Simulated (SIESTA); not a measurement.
TaF3:

```
Ta F
1.0
     3.90120    0.00000    0.00000
     0.00000    3.90120    0.00000
     0.00000    0.00000    3.90120
Ta F
1 3
Direct
  0.00000 0.00000 0.00000
  0.00000 0.00000 0.50000
  0.00000 0.50000 0.00000
  0.50000 0.00000 0.00000
```

- Program: SIESTA 5.4.2
- Task: relaxation of cell and atoms
- Functional: PBEsol
- Potentials or basis: PseudoDojo 0.4 standard (PBEsol files)
- Basis: DZP (energy shift 0.003 Ry; two zetas on semicore shells)
- Grid cutoff: 1200 Ry
- Energy shift: 0.003 Ry
- k mesh: 5 × 5 × 5
- Occupations: fermi-dirac, width 0.05 eV
- Spin: no spin polarisation

At the start: pressure 23.5 GPa; volume 14.84 Å³/atom.

Task: Where does the relaxation end?

Result: Over 5 steps the energy falls by 149.4 meV/atom and the volume is 17.18 Å³/atom (+15.7 %); space group Pm-3m (No. 221, to 0.05 Å).

The path:
| step | energy change (eV) | largest force (eV/Å) | pressure (GPa) | volume (Å³) |
| --- | --- | --- | --- | --- |
| 1 | 0.0000 | 0.0000 | 23.52 | 59.37 |
| 2 | -0.1705 | 0.0000 | 19.08 | 60.66 |
| 3 | -0.5849 | 0.0000 | 2.84 | 67.16 |
| 4 | -0.5977 | 0.0000 | 0.18 | 68.62 |
| 5 | -0.5977 | 0.0000 | 0.00 | 68.72 |

Final structure:
```
CELL_PARAMETERS angstrom
4.09606 0.00000 0.00000
0.00000 4.09606 0.00000
0.00000 0.00000 4.09606
ATOMIC_POSITIONS crystal
Ta 0.00000 0.00000 0.00000
F 0.00000 0.00000 0.50000
F 0.00000 0.50000 0.00000
F 0.50000 0.00000 0.00000
```

Caveat: short orbitals over semicore shells can move pressures by several GPa; the volume moved by over 15 %; the volume moved by +16 % from the deposited cell, more than functionals usually miss; the basis of atomic orbitals isn't converged, which shifts pressures, moduli and gaps.

A run of the PBEsol cell relaxation behind this (4 atoms in its input) needed 3.1 min (wall time) on one thread of Intel Xeon 6975P-C (Granite Rapids). Launch command: `siesta TaF3.fdf > TaF3.out 2>&1`. The host was shared with other jobs.
